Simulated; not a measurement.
Calculated with an electronic-structure code: NaAlSi, single run

Launch command:

```bash
dft run input.yaml --threads 1 --pin off --max-ram 2560MiB --backend cpu --events-out ev --progress --plain --runs-dir out
```

input.yaml:

```yaml
crystal:
  lattice:
    - [4.15607, 0.0, 0.0]
    - [0.0, 4.15607, 0.0]
    - [0.0, 0.0, 7.416599]
  atoms:
    - { symbol: Al, position: [0.75, 0.25, 0.0] }
    - { symbol: Al, position: [0.25, 0.75, 0.0] }
    - { symbol: Si, position: [0.25, 0.25, 0.223] }
    - { symbol: Si, position: [0.75, 0.75, 0.777] }
    - { symbol: Na, position: [0.25, 0.25, 0.622] }
    - { symbol: Na, position: [0.75, 0.75, 0.378] }
  symmetry: { tolerance: 0.0003 }
kpoints:
  mp_grid: { grid: [4, 4, 3], shift: [0, 0, 0] }
magnetization:
  spin_polarized: false
scf:
  occupations: { method: fermi_dirac, width: 0.047 }
  max_iter: 1
hamiltonian:
  pseudopotentials: { kind: paw }
  xc: r2scan
basis:
  ecutwfc: 500
output:
  forces: true
  stress: true
  eigenvalues: true
```

Origin of the cell: a database entry, scaled a little.

Output (shortened):

```
Pseudopotentials: kind: paw
Pseudopotential: Al, paw, valence charge 3, recommended cutoff 500 eV (meta_gga), Al.paw
Pseudopotential: Si, paw, valence charge 4, recommended cutoff 500 eV (meta_gga), Si.paw
Pseudopotential: Na, paw, valence charge 9, recommended cutoff 500 eV (meta_gga), Na.paw
Functional definition: r2SCAN
  exchange = r2scan_x(k0 = k0, k1 = k1, a1 = a1)
  correlation = r2scan_c
Crystal: 6 atoms, lattice volume = 128.106 Å³
Basis set: ecut = 500 eV, 3275 PW (Γ), exchange–correlation on 128×128×240 points (64 copies of the dense FFT grid, shifted against one another)
Bands: 22, of which v1, the nominal top of the filled ones, is band 16 counted from 1 (15 counted from 0)
Symmetry: 16 space group operations
[… 11 lines left out …]
Initial density: superposition of atomic densities (neutral atoms: chi_scale 0, normalization atom), corrected by the library's trained network
Functional: x = r2scan, c = r2scan; τ floored in thin density (d = 2e-4 eV/Å³)
SCF iter   1: F=—  HF=-5336.656855 eV  Δρ=6.21e-3  dr2=4.80e-2  dr2_τ=1.56e-2
Error: did not converge after 1 iterations: dr2 = 4.80e-2 (threshold 1.00e-7), under the density mixer `msr1`, which `scf.mixing.algorithm: auto` chose by the deck's other keys (type `scf.mixing.algorithm: msr1` to keep it); […]
```

Problem. What went wrong?

Solution. It holds too few SCF iterations: `scf.max_iter` typed as 1. No converged result was reached.

The run took 2.1 s on 1 thread of Intel(R) Xeon(R) Platinum 8488C (Sapphire Rapids) (shared host), peak memory 0.56 GiB, from the program's own first density.
